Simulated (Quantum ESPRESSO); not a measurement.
The system is BaO.

```
CELL_PARAMETERS angstrom
0.00000 2.75000 2.75000
2.75000 0.00000 2.75000
2.75000 2.75000 0.00000
ATOMIC_POSITIONS crystal
Ba 0.00000 0.00000 0.00000
O 0.50000 0.50000 0.50000
```

| Property | Result |
| --- | --- |
| Program | Quantum ESPRESSO 7.5 |
| Task | phonons |
| Functional | PBEsol |
| Potentials or basis | GBRV 1.5 PBEsol |
| Cutoff | 612 eV |
| Density cutoff | 4898 eV |
| k mesh | 4 × 4 × 4, shifted |
| Occupations | fermi-dirac, width 0.05 eV |
| Spin | no spin polarisation |
| Most SCF iterations | 120 |
| SCF threshold | 4e-10 Ry |
| Mixing beta | 0.9 |

The first run showed a gap, so the response started from a second, tighter run with fixed occupations.

At Γ the optical frequencies without the macroscopic field are 103 103 103 cm⁻¹, at a pressure of 0.5 GPa.

**Question.** How do the modes respond when the cell is scaled evenly, at fixed shape?

**Answer.** The highest of these modes has a Grüneisen parameter of 6.20 and moves by +7.9 cm⁻¹ per GPa. None of the listed modes softens on compression. The pressures give a bulk modulus of about 80 GPa.

Frequencies at 99 % and 101 % of the volume (pressures 1.3 and -0.3 GPa), ions relaxed:
| mode | 99 % (cm⁻¹) | 101 % (cm⁻¹) | Grüneisen parameter |
| --- | --- | --- | --- |
| 4 | 109.1 | 96.3 | 6.20 |
| 5 | 109.1 | 96.3 | 6.20 |
| 6 | 109.1 | 96.3 | 6.20 |

Modes are matched by their order; those that don't vary smoothly over the three volumes are left out.

Caveat: the k mesh is coarse.

Time and hardware: the PBEsol phonon run behind this took 2.3 min on one thread of AMD EPYC 9R14 (Zen 4). The host was shared with other jobs.
